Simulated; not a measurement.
Write the native input for the program that does the following.

* Task: single point
* Functional: PBE
* Potentials or basis: all-electron LAPW, scalar-relativistic
* Cutoff: 139 eV (chosen from the basis error)
* Basis error allowed: 0.001 eV/atom
* k mesh: 7 × 7 × 7
* Occupations: fermi-dirac, width 0.05 eV
* Spin: no spin polarisation

SrCd:

```
Cd Sr
1.0
     4.00300    0.00000    0.00000
     0.00000    4.00300    0.00000
     0.00000    0.00000    3.92294
Cd Sr
1 1
Cartesian
  0.0000 0.0000 0.0000
  2.0015 2.0015 1.9615
```

The cell isn't the ideal one: strain = -0.02.

The input as run:

input.yaml

```yaml
crystal:
  lattice:
    - [4.003, 0.0, 0.0]
    - [0.0, 4.003, 0.0]
    - [0.0, 0.0, 3.92294]
  atoms:
    - { symbol: Cd, position: [0.0, 0.0, 0.0] }
    - { symbol: Sr, position: [0.5, 0.5, 0.5] }
kpoints:
  mp_grid: { grid: [7, 7, 7] }
scf:
  occupations: { method: fermi_dirac, width: 0.05 }
hamiltonian:
  xc: pbe
  pseudopotentials: { kind: all_electron, lapw: { basis_error: 0.001 } }
output:
  forces: true
  stress: true
  eigenvalues: true
```

Potentials or basis: all-electron LAPW, scalar-relativistic.

Run with:

```console
$ dft run input.yaml --threads 1 --pin off --max-ram 3072MiB --backend cpu --events-out ev --progress --plain --runs-dir out
```

It gave:

```
Pressure               : 2.2 GPa
Band gap on the k mesh : none (metal or under the smearing width)
```

It took 3 s on 1 thread of AMD EPYC 9R45 96-Core Processor (Zen 5), with other jobs on the host, peak memory 0.35 GiB.
